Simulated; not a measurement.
ZrCu: convergence with k mesh

ZrCu:

```xyz
2
Lattice="3.2527 0.0000 0.0000 0.0000 3.2527 0.0000 0.0000 0.0000 3.2527" Properties=species:S:1:pos:R:3 pbc="T T T"
Zr    1.6263    1.6263    1.6263
Cu    0.0000    0.0000    0.0000
```

The cell comes from a database or a generator and needn't be the stable form of this composition.

- Program: an electronic-structure code
- Task: convergence study
- Functional: PBE
- Potentials or basis: all-electron LAPW, scalar-relativistic
- Cutoff: 227 eV (chosen from the basis error)
- Basis error allowed: 0.001 eV/atom
- k mesh: 2 × 2 × 2
- Occupations: fermi-dirac, width 0.05 eV
- Spin: no spin polarisation

These are the settings of the first run; the series varies k mesh, with any setting tied to it.

Hardware: 1 thread of Arm Neoverse V1, with other jobs on the host.

The values tried are 2 × 2 × 2, 3 × 3 × 3, 4 × 4 × 4, 5 × 5 × 5, 6 × 6 × 6, 8 × 8 × 8, 10 × 10 × 10, 12 × 12 × 12, loosest first. From which on does the pressure stay within 0.1 GPa of the tightest run that finished?

From 8 × 8 × 8 on.

| k mesh | energy less the tightest run, at zero smearing (meV/atom) | pressure (GPa) | SCF cycles | CPU time (s) | peak memory (GiB) |
| --- | --- | --- | --- | --- | --- |
| 2 × 2 × 2 | -34.35 | -0.78 | 13 | 3 | 0.24 |
| 3 × 3 × 3 | -103.22 | -0.47 | 12 | 2.7 | 0.23 |
| 4 × 4 × 4 | -18.65 | 1.22 | 12 | 4.3 | 0.25 |
| 5 × 5 × 5 | 2.87 | 2.12 | 12 | 4.4 | 0.25 |
| 6 × 6 × 6 | 1.01 | 2.18 | 12 | 6.9 | 0.27 |
| 8 × 8 × 8 | 3.22 | 2.13 | 12 | 11 | 0.31 |
| 10 × 10 × 10 | -2.29 | 2.05 | 12 | 16 | 0.36 |
| 12 × 12 × 12 | 0.00 | 2.07 | 12 | 23 | 0.42 |

Not settled before the last step: the energy (to 1 meV/atom). Meshes of other sizes hit other points, so gaps and Fermi surfaces needn't settle smoothly. The tightest run that finished is the yardstick and may itself not be fully converged.
